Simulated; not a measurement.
# WS2: a series of runs

Runs on WS2. Level: PBEsol. Tasks: band structure.

All numbers are computed with an electronic-structure code; they aren't measurements. Logs are shortened: lines on timing, memory, paths and dates and some standing lists are left out, and cuts for length are marked.

## Step 1: The slab as given

The cell holds a slab with vacuum, 3 atoms: a = 3.184 Å, b = 3.184 Å, c = 16.951 Å, α = 90.00°, β = 90.00°, γ = 120.00°.

## Step 2: Band structure, PBEsol

Contents of input.yaml:

```yaml
crystal:
  lattice:
    - [3.1835163552, 0.0, 0.0]
    - [-1.5917581776, 2.7570060369, 0.0]
    - [0.0, 0.0, 16.95057789]
  atoms:
    - { symbol: W, position: [0.0, 0.0, 0.0] }
    - { symbol: S, position: [0.3333333333, 0.6666666667, 0.09200051] }
    - { symbol: S, position: [0.3333333333, 0.6666666667, 0.90799949] }
hamiltonian:
  xc: pbesol
  pseudopotentials: { kind: paw }
kpoints:
  mp_grid: { grid: [10, 10, 2] }
  band_path:
    path:
      - [[0.0, 0.0, 0.0], [0.5, 0.0, 0.0], [0.3333333333, 0.3333333333, 0.0], [0.0, 0.0, 0.0], [0.0, 0.0, 0.5], [0.5, 0.0, 0.5], [0.3333333333, 0.3333333333, 0.5], [0.0, 0.0, 0.5]]
      - [[0.5, 0.0, 0.5], [0.5, 0.0, 0.0]]
      - [[0.3333333333, 0.3333333333, 0.0], [0.3333333333, 0.3333333333, 0.5]]
    npoints: 14
scf:
  occupations: { method: fermi_dirac, width: 0.05 }
  n_extra_bands: 7
output:
  forces: true
  stress: true
  eigenvalues: true
  fatbands: true
  write_density: true
  write_potential: true
  elf: true
  volumetric_format: npy
```

Potentials or basis: built-in PAW.

Command:

```bash
> dft run input.yaml --threads 2 --pin off --max-ram 5632MiB --backend cpu --events-out ev --progress --plain --runs-dir out
```

The program printed:

```text
Warning: RAYON_NUM_THREADS=2 ignored (pool sized by the plan → 2); use --threads N
scf.n_extra_bands = 7 over 13 filled bands (N_el = 26.0): the run solves 20 bands
Engine: dft, aarch64-unknown-linux-gnu
Pseudopotentials: kind: paw
Pseudopotential: W, paw, valence charge 14, recommended cutoff 420 eV (normal), W.paw
Pseudopotential: S, paw, valence charge 6, recommended cutoff 420 eV (normal), S.paw
Functional definition: PBEsol
  exchange = pbesol_x
  correlation = pbesol_c
Crystal: 3 atoms, lattice volume = 148.775 Å³
Basis set: ecut = 420 eV, 2937 PW (Γ), exchange–correlation on 48×48×240 points (8 copies of the dense FFT grid, shifted against one another)
Bands: 20, of which v1, the nominal top of the filled ones, is band 13 counted from 1 (12 counted from 0)
Symmetry: 12 space group operations
Space group: P-6m2 (ITA 187), of the structure as read, at distance tolerance 5.3e-5 Å
k-points: 28 of 200 (time reversal used)
Non-local potential: W, projectors of the file, l = 0: 3, l = 1: 2, l = 2: 2, l = 3: 1
Non-local potential: S, projectors of the file, l = 0: 2, l = 1: 2, l = 2: 2
PAW form: soft (Blöchl's): semilocal exchange-correlation on the pseudo side does not see the compensation charge
PAW frozen core: W, regenerated for the run's functional, and the local potential with it (the file was generated under x = pbe(κ = 0.804, μ = 0.2195149727645171), c = pbe(β = 0.06672455060314922))
PAW frozen core: S, regenerated for the run's functional, and the local potential with it (the file was generated under x = pbe(κ = 0.804, μ = 0.2195149727645171), c = pbe(β = 0.06672455060314922))
PAW one-centre angular grid: W, 590 points (default); XC on 64 Gauss nodes
PAW one-centre angular grid: S, 110 points (default); XC on 64 Gauss nodes
Initial density: superposition of atomic densities (neutral atoms: chi_scale 0, normalization atom), corrected by the library's trained network
Initial wavefunctions: pseudopotential atomic-orbital guess
Functional: x = pbesol(κ = 0.804, μ = 0.12345679012345678), c = pbesol(β = 0.046)
SCF iter   1: F=—  HF=-12029.048297 eV  |F-HF|=—  |Δ(HF+E_count)|=         —  Δρ=5.53e-3  dr2=1.05e-1  ethr=1.77e-3  ⟨swp⟩=9.0  Hψ=3880  notcnv=0  defer=2
preconditioner: auto → none  [insulator: Δε(μ)=1.886 eV  Ē_g=10.315 eV  σ=0.050 eV  W_gap=1.00  n_scr=10 (ndim 8)  ℏωp=12.9 eV  f_vac=0.610  D(μ)=0.00/eV (n_scr^D=0)  ε∞_Penn≈2.6]
SCF iter   2: F=—  HF=-12029.092514 eV  |F-HF|=—  |Δ(HF+E_count)|=   4.42e-2  Δρ=7.90e-3  dr2=3.45e-1  ethr=4.03e-4  ⟨swp⟩=3.5  Hψ=1282  notcnv=0  defer=61  recentre
SCF iter   3: F=—  HF=-12029.036363 eV  |F-HF|=—  |Δ(HF+E_count)|=   5.62e-2  Δρ=1.97e-3  dr2=4.03e-3  ethr=4.03e-4  ⟨swp⟩=3.0  Hψ=924  notcnv=0  defer=61
SCF iter   4: F=—  HF=-12029.039812 eV  |F-HF|=—  |Δ(HF+E_count)|=   3.45e-3  Δρ=4.46e-4  dr2=2.04e-4  ethr=1.55e-5  ⟨swp⟩=2.4  Hψ=1087  notcnv=0  defer=55
SCF iter   5: F=—  HF=-12029.039928 eV  |F-HF|=—  |Δ(HF+E_count)|=   1.16e-4  Δρ=1.69e-4  dr2=2.05e-5  ethr=7.86e-7  ⟨swp⟩=2.0  Hψ=783  notcnv=0  defer=55
SCF iter   6: F=—  HF=-12029.039911 eV  |F-HF|=—  |Δ(HF+E_count)|=   1.67e-5  Δρ=4.18e-5  dr2=3.18e-6  ethr=7.89e-8  ⟨swp⟩=2.7  Hψ=1098  notcnv=0  defer=55
SCF iter   7: F=—  HF=-12029.039910 eV  |F-HF|=—  |Δ(HF+E_count)|=   9.87e-7  Δρ=1.01e-5  dr2=1.66e-7  ethr=1.22e-8  ⟨swp⟩=2.9  Hψ=931  notcnv=0  defer=55
SCF iter   8: F=-12029.039910 eV  HF=-12029.039910 eV  |F-HF|=9.84e-10  |Δ(HF+E_count)|=   2.87e-8  Δρ=1.11e-6  dr2=1.99e-9  ethr=3.85e-10  ⟨swp⟩=19.1  Hψ=4896  notcnv=0
SCF 1 converged in 8 iterations: F = -12029.039910 eV  dr2 = 1.99e-9
NSCF: frozen V_eff on 129 k-points
WARN: The output density's exchange-correlation potential varies sharply where the density is thin. Do not read a vacuum level from v_tot or v_xc, or from such a field of the output density. On a cell that repeats whose density bears no net charge and no dipole along the vacuum's axis use v_es (v_loc + v_h of the components); under efield.dipole_correction with no amplitude use v_es + v_field, which holds any external_charges[].barrier, or the levels of the report's work_function block, which leave it out; under a non-zero efield.amplitude the vacuum is tilted and has no level; on a cell that repeats and bears such a dipole with no correction it is tilted too, and efield.dipole_correction with no amplitude gives each side of its ramp a level where efield: is served; in a cell that repeats whose density bears a net charge (total_charge, or a fill off its count) it is curved and has none; of a slab under crystal.periodic whose density bears no net charge use v_es, which has a level on each side, short of where the two are joined; of another it falls or rises all the way out and has none; of a slab beside external_charges read slab_vacuum_level instead, which it has where they leave it neutral. The grid or the basis barely resolves most such structure, and the values can differ between equally converged runs; as a rule a tighter scf.convergence.dr2_threshold does not remove it. Where the density itself ripples (under the LDA too) a higher basis.ecutwfc lessens it. The files hold the spikes' plane waves up to the density's cutoff. Files: v_tot_of_output_density and the like, and their columns of v_z.tsv (output.write_potential); v_xc_of_output_density and the like, and their columns of v_comp_z.tsv (output.write_potential_components). Measured: with its Gaussian average of σ = 0.25 Å subtracted twice, the exchange-correlation potential is over 0.1 eV at 1 of the grid points where the equally averaged density (valence and model cores) is under 1e-3 e/Å³, and 0.237 eV at the most among them, at an averaged density of 1.0e-8 e/Å³. See output.write_potential in the manual, Limitations
SCF converged after 8 iterations
Free energy (F): -12029.039910 eV
Harris-Foulkes:  -12029.039910 eV  (|F-HF|=9.84e-10)
Internal energy: -12029.039910 eV  (E = F + TS)
E sigma→0 (E₀):  -12029.039910 eV
Fermi energy:    1.186543 eV
--- Per-component energies (eV) ---
  E_band       = -467.627426
  E_kinetic    = 665.193975
  E_local      = -12408.867347  (includes V_loc(G=0)·N_el)
  E_nonlocal   = 60.230142
  E_hartree    = 5883.551456
  E_xc         = -457.947718
  E_vxc        = -413.966188  (∫ρ·V_xc dr)
  E_paw        = -9604.434951  (= ΣΔE_a)
  E_vpaw       = -137.321263  (= ΣTr[D̂ρ^β])
  E_aug_tail   = -0.000064  (compensation charges beyond the density's cutoff)
  E_ewald      = 3832.888907
  E_core_change = 0.345691  (= ΣΔE_core)
  E_smearing   = -0.000000  (= −TS)
  E_closure    = -0.000000  (closes the sum)
  Σ components = -12029.039910   (vs F -12029.039910, Δ=0.00e0)
--- Forces (eV/Å), atoms counted from 1 ---
  atom   1  W      0.00000000    -0.00000000     0.00000000
  atom   2  S      0.00000000     0.00000000    -0.12591484
  atom   3  S      0.00000000     0.00000000     0.12591484
  max |Σ_I F_I| component: 9.25e-18 eV/Å
--- Stress (GPa, compression-positive) ---
       -1.409558      -0.000000       0.000000
        0.000000      -1.409558       0.000000
        0.000000       0.000000      -0.422939
  P = ⅓ Tr σ = -1.0807 GPa (-10.807 kbar)
--- Band table (eV; the first three rows and the last of 28) ---
  k-point 0: bands = ["-73.6725", "-37.9549", "-37.7992", "-37.7992", "-14.5394", "-12.8488", "-6.1298", "-2.6764", "-2.6764", "-1.8300", "-1.4207", "-1.4207", "0.2243", "3.1165", "3.1165", "3.3184", "3.3184", "5.2180", "5.8073", "5.8464"]
  k-point 1: bands = ["-73.6725", "-37.9549", "-37.7992", "-37.7992", "-14.5394", "-12.8488", "-6.1298", "-2.6764", "-2.6764", "-1.8300", "-1.4207", "-1.4207", "0.2243", "3.1165", "3.1165", "3.3184", "3.3184", "5.2503", "5.6175", "6.0169"]
  k-point 2: bands = ["-73.6709", "-37.9490", "-37.8321", "-37.8069", "-14.3741", "-12.7897", "-5.9351", "-3.0911", "-2.5142", "-2.4006", "-1.6725", "-1.1351", "0.1287", "2.9434", "2.9870", "3.1706", "3.4202", "5.6614", "6.0409", "6.3024"]
  k-point 27: bands = ["-73.6538", "-38.0657", "-37.9938", "-37.8858", "-12.1325", "-11.9748", "-5.4940", "-5.3215", "-4.0787", "-3.5954", "-3.0804", "-1.9933", "0.0590", "2.2061", "3.6293", "4.1246", "5.6712", "6.7785", "7.5612", "9.3808"]
```

It took 20 s on 2 threads of Arm Neoverse V2, shared host; peak memory 0.5 GiB.

What came out:

```yaml
Free_energy: -12029.0399 eV
Largest_force: 0.126 eV/Å
Band_gap_on_the_k_mesh: 1.98 eV, indirect (least direct gap 2.15 eV)
Band_gap_along_the_path: 1.77 eV, indirect (least direct gap 1.78 eV)
```

Forces on the atoms (eV/Å):
```
W    0.000  0.000  0.000
S    0.000  0.000 -0.126
S    0.000  0.000  0.126
```

Levels at the corners of the path, in eV from the valence-band top:
| point | band 10 | band 11 | band 12 | band 13 | band 14 | band 15 | band 16 | band 17 |
| --- | --- | --- | --- | --- | --- | --- | --- | --- |
| Γ | -2.05 | -1.65 | -1.65 | 0.00 | 2.89 | 2.89 | 3.09 | 3.09 |
| M | -3.44 | -2.07 | -1.27 | -0.92 | 2.83 | 3.30 | 4.03 | 4.78 |
| K | -3.88 | -3.23 | -2.31 | -0.01 | 1.77 | 3.37 | 4.08 | 5.55 |
| Γ | -2.05 | -1.65 | -1.65 | 0.00 | 2.89 | 2.89 | 3.09 | 3.09 |
| A | -2.05 | -1.65 | -1.65 | 0.00 | 2.89 | 2.89 | 3.09 | 3.09 |
| L | -3.44 | -2.07 | -1.27 | -0.92 | 2.83 | 3.30 | 4.03 | 4.78 |
| H | -3.88 | -3.23 | -2.31 | -0.01 | 1.77 | 3.37 | 4.08 | 5.55 |
| A | -2.05 | -1.65 | -1.65 | 0.00 | 2.89 | 2.89 | 3.09 | 3.09 |
| L | -3.44 | -2.07 | -1.27 | -0.92 | 2.83 | 3.30 | 4.03 | 4.78 |
| M | -3.44 | -2.07 | -1.27 | -0.92 | 2.83 | 3.30 | 4.03 | 4.78 |
| K | -3.88 | -3.23 | -2.31 | -0.01 | 1.77 | 3.37 | 4.08 | 5.55 |
| H | -3.88 | -3.23 | -2.31 | -0.01 | 1.77 | 3.37 | 4.08 | 5.55 |

Caveat: the k mesh misses the band edges, so the gap on the mesh is wider than the one along the path; spin-orbit coupling is left out, which moves the levels of the heavy elements; the PAW data sets come from PBE, with cores solved anew for the run's functional, which leaves a small shift of forces and pressure.

## Step 3: Band structure, PBEsol, spin-orbit coupling, no magnetisation

input.yaml: that of step 2 with these lines changed.

```diff
@@ -11,3 +11,6 @@
   xc: pbesol
-  pseudopotentials: { kind: paw }
+  pseudopotentials: { kind: paw_fr }
+magnetization:
+  noncollinear: true
+  spin_orbit: true
 kpoints:
@@ -27,3 +30,3 @@
   eigenvalues: true
-  fatbands: true
+  fatbands: false
   write_density: true
```

Potentials or basis: built-in PAW.

Command:

```bash
> dft run input.yaml --threads 2 --pin off --max-ram 5632MiB --backend cpu --events-out ev --progress --plain --runs-dir out
```

The program printed:

```text
Warning: RAYON_NUM_THREADS=2 ignored (pool sized by the plan → 2); use --threads N
scf.n_extra_bands = 7 over 26 filled bands (N_el = 26.0): the run solves 33 bands
[... 1 set-up line as earlier in the session ...]
Pseudopotentials: kind: paw_fr
Pseudopotential: W, paw_fr, valence charge 14, recommended cutoff 420 eV (normal), W.paw#standard-fr
[... 67 lines left out ...]
--- Stress (GPa, compression-positive) ---
       -1.434735       0.000000       0.000000
       -0.000000      -1.434735       0.000000
        0.000000       0.000000      -0.435041
  P = ⅓ Tr σ = -1.1015 GPa (-11.015 kbar)
--- Band table (eV; the first three rows and the last of 28) ---
  k-point 0: bands = ["-73.5105", "-73.5105", "-44.9418", "-44.9418", "-35.1923", "-35.1923", "-35.0442", "-35.0442", "-14.5348", "-14.5348", "-12.8458", "-12.8458", "-6.1267", "-6.1267", "-2.8173", "-2.8173", "-2.5526", "-2.5526", "-1.8327", "-1.8327", "-1.5286", "-1.5286", "-1.3094", "-1.3094", "0.2529", "0.2529", "3.0407", "3.0407", "3.1020", "3.1020", "3.3882", "3.3882", "3.4063"]
  k-point 1: bands = ["-73.5105", "-73.5105", "-44.9418", "-44.9418", "-35.1923", "-35.1923", "-35.0442", "-35.0442", "-14.5348", "-14.5348", "-12.8458", "-12.8458", "-6.1267", "-6.1267", "-2.8173", "-2.8173", "-2.5526", "-2.5526", "-1.8327", "-1.8327", "-1.5286", "-1.5286", "-1.3094", "-1.3094", "0.2529", "0.2529", "3.0407", "3.0407", "3.1020", "3.1020", "3.3882", "3.3882", "3.4063"]
  k-point 2: bands = ["-73.5088", "-73.5088", "-44.9479", "-44.9479", "-35.1963", "-35.1963", "-35.0699", "-35.0699", "-14.3701", "-14.3701", "-12.7865", "-12.7865", "-5.9332", "-5.9332", "-3.1244", "-3.1244", "-2.5140", "-2.5140", "-2.3877", "-2.3877", "-1.6709", "-1.6709", "-1.1341", "-1.1341", "0.1524", "0.1524", "2.8366", "2.8366", "3.0526", "3.0526", "3.2073", "3.2073", "3.4946"]
  k-point 27: bands = ["-73.4916", "-73.4916", "-45.0171", "-45.0081", "-35.3707", "-35.3252", "-35.2288", "-35.2153", "-12.2383", "-12.0302", "-11.9797", "-11.9637", "-5.5208", "-5.4707", "-5.3526", "-5.2874", "-4.2303", "-4.0039", "-3.6171", "-3.6114", "-3.0756", "-3.0258", "-2.0237", "-1.9712", "-0.1251", "0.2587", "2.1490", "2.2293", "3.5878", "3.6106", "4.0413", "4.3871", "5.5830"]
```

bands.tsv:

```text
[... 151 lines left out ...]
```

Wall time 62 s (2 threads of Arm Neoverse V2, shared host); peak memory 0.95 GiB.

What came out:

- Free energy: -12053.1572 eV
- Largest force: 0.130 eV/Å
- Band gap along the path: 1.53 eV, direct

Forces on the atoms (eV/Å):
```
W    0.000  0.000  0.000
S    0.000  0.000 -0.130
S    0.000  0.000  0.130
```

Levels at the corners of the path, in eV from the valence-band top:
| point | band 24 | band 25 | band 26 | band 27 | band 28 | band 29 |
| --- | --- | --- | --- | --- | --- | --- |
| Γ | -1.75 | -0.19 | -0.19 | 2.60 | 2.60 | 2.66 |
| M | -1.54 | -1.08 | -1.08 | 2.53 | 2.53 | 3.12 |
| K | -2.50 | -0.43 | 0.00 | 1.53 | 1.56 | 3.13 |
| Γ | -1.75 | -0.19 | -0.19 | 2.60 | 2.60 | 2.66 |
| A | -1.75 | -0.19 | -0.19 | 2.60 | 2.60 | 2.66 |
| L | -1.54 | -1.08 | -1.08 | 2.53 | 2.53 | 3.12 |
| H | -2.50 | -0.43 | 0.00 | 1.53 | 1.56 | 3.13 |
| A | -1.75 | -0.19 | -0.19 | 2.60 | 2.60 | 2.66 |
| L | -1.54 | -1.08 | -1.08 | 2.53 | 2.53 | 3.12 |
| M | -1.54 | -1.08 | -1.08 | 2.53 | 2.53 | 3.12 |
| K | -2.50 | -0.43 | 0.00 | 1.53 | 1.56 | 3.13 |
| H | -2.50 | -0.43 | 0.00 | 1.53 | 1.56 | 3.13 |

Caveat: the PAW data sets come from PBE, with cores solved anew for the run's functional, which leaves a small shift of forces and pressure.
